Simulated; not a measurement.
MnAu (P4/mmm); collinear moments without spin–orbit coupling.

```
CELL_PARAMETERS angstrom
3.18872 0.00000 0.00000
0.00000 3.18872 0.00000
0.00000 0.00000 3.30986
ATOMIC_POSITIONS crystal
Mn 0.50000 0.50000 0.50000
Au 0.00000 0.00000 0.00000
```

Geometry: a structure from the Materials Project; nothing is relaxed.

Settings: PBE, 9×9×9 k mesh, Fermi–Dirac smearing of 0.1 eV. PAW means the program on its default frozen-core files. Site moments are integrated in spheres about the atoms. Start moments (μB): Mn1 4.

The self-consistent cycle went as follows.

| iteration | Harris–Foulkes energy less the last (meV) | density residual (eV) | M (μB) | ∫|m| (μB) |
| --- | --- | --- | --- | --- |
| 1 | -20063.460 | 2.8e+02 | 0.5056 | 0.5252 |
| 2 | -3599.686 | 2.1e+01 | 3.4701 | 3.5465 |
| 3 | -172.885 | 2.6e+00 | 4.0281 | 4.1198 |
| 4 | 103.950 | 4.8e-01 | 4.0822 | 4.1840 |
| 5 | 67.349 | 2.2e-02 | 4.0999 | 4.2082 |
| 6 | 33.445 | 1.4e-02 | 4.1177 | 4.2330 |
| 7 | 18.987 | 2.4e-03 | 4.1237 | 4.2443 |
| 8 | -20.891 | 1.5e-01 | 4.1546 | 4.2879 |
| 9 | 7.497 | 2.4e-04 | 4.1408 | 4.2694 |
| 10 | 0.088 | 1.4e-04 | 4.1647 | 4.3076 |
| 11 | 0.006 | 2.4e-05 | 4.1643 | 4.3068 |
| 12 | 0.000 | 1.9e-06 | 4.1648 | 4.3077 |
| 13 | 0.000 | 4.2e-07 | 4.1649 | 4.3078 |
| 14 | 0.000 | 5.8e-09 | 4.1649 | 4.3078 |

Site moments (μB): Mn1 3.97, Au2 0.10. Cell moment 4.16 μB.

The runs typed with the search for lower states off end where their start leads. None of this fixes the real material's magnetic order: only patterns that fit the cell were computed, at zero temperature, with a functional that can overstate moments.

Cost: the run behind this (2 atoms in its input) needed 5.5 s of wall time on 2 threads of Arm Neoverse V1, with a peak memory of 0.37 GiB. Command: `dft run input.yaml --threads 2 --pin off --max-ram 4096MiB --backend cpu --events-out ev --progress --plain --runs-dir out`. The host was shared, and the program was a development build.
